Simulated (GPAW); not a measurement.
Write an ASE script for GPAW 26.7.0 that does the following.

```
Task                : single point
Functional          : PBE
Potentials or basis : GPAW PAW data sets (gpaw-data 1.2.1)
Cutoff              : 800 eV
Basis               : pw
k mesh              : 8 × 8 × 7
Occupations         : fermi-dirac, width 0.05 eV
Spin                : collinear spin, ferromagnetic start
Starting moments    : [4.5, 0.0, 0.0] μB
Maxiter             : 150
```

ErSi2:

```
Er Si
1.0
     4.07007    0.00000    0.00000
    -2.03504    3.52478    0.00000
     0.00000    0.00000    3.86153
Er Si
1 2
Direct
  0.00000 0.00000 0.00000
  0.33333 0.66667 0.50000
  0.66667 0.33333 0.50000
```

The cell comes from a database or a generator and needn't be the stable form of this composition.

These files were run (other wordings do the same):

run.py

```python
from ase import Atoms
from ase.dft.bandgap import bandgap
from ase.io import write
from ase.units import GPa
from gpaw import GPAW, PW

atoms = Atoms(['Er', 'Si', 'Si'],
              cell=[[4.070070606, 0.0, 0.0],
                    [-2.035035303, 3.52478454, 0.0],
                    [0.0, 0.0, 3.8615268]],
              scaled_positions=[[0.0, 0.0, 0.0],
                                [0.3333333333, 0.6666666667, 0.5],
                                [0.6666666667, 0.3333333333, 0.5]],
              pbc=True)
atoms.set_initial_magnetic_moments([4.5, 0.0, 0.0])

calc = GPAW(mode=PW(800),
            xc='PBE',
            kpts={'size': (8, 8, 7), 'gamma': True},
            occupations={'name': 'fermi-dirac', 'width': 0.05},
            nbands=30,
            convergence={'density': 1e-05, 'energy': 1e-05},
            maxiter=150,
            txt='gpaw.txt')
atoms.calc = calc
energy = atoms.get_potential_energy()
forces = atoms.get_forces()
stress = atoms.get_stress()
calc.write('gs.gpw')
write('result.traj', atoms)
print(f'Energy: {energy:.6f} eV')
print('Forces (eV/A):')
print(forces.round(4))
print('Stress (GPa):', (stress / GPa).round(3))
print('Moments:', calc.get_magnetic_moments().round(3))
print('Fermi level:', round(calc.get_fermi_level(), 4), 'eV')
print(f'Gap: {bandgap(calc)[0]:.4f} eV, direct: {bandgap(calc, direct=True)[0]:.4f} eV')
```

Potentials or basis: GPAW PAW data sets (gpaw-data 1.2.1), pw.

The run is started by

```bash
$ OMP_NUM_THREADS=1 python run.py
```

It gave:

```yaml
Pressure: 0.9 GPa
Band_gap_on_the_k_mesh: none (metal or under the smearing width)
Net_moment: 2.16 μB per cell
Site_moments: Er +2.35; Si -0.03 μB
```

Caveat: one-centre terms of the f shell are cut off; the magnetic or orbital state may not be the lowest; spin-orbit coupling is left out, which moves the levels of the heavy elements; without U or exact exchange the f levels are misplaced, which can close gaps and shift moments and volumes.

Run time: 4.4 min on 1 thread of Arm Neoverse V2, on a shared host, peak memory 0.33 GiB.
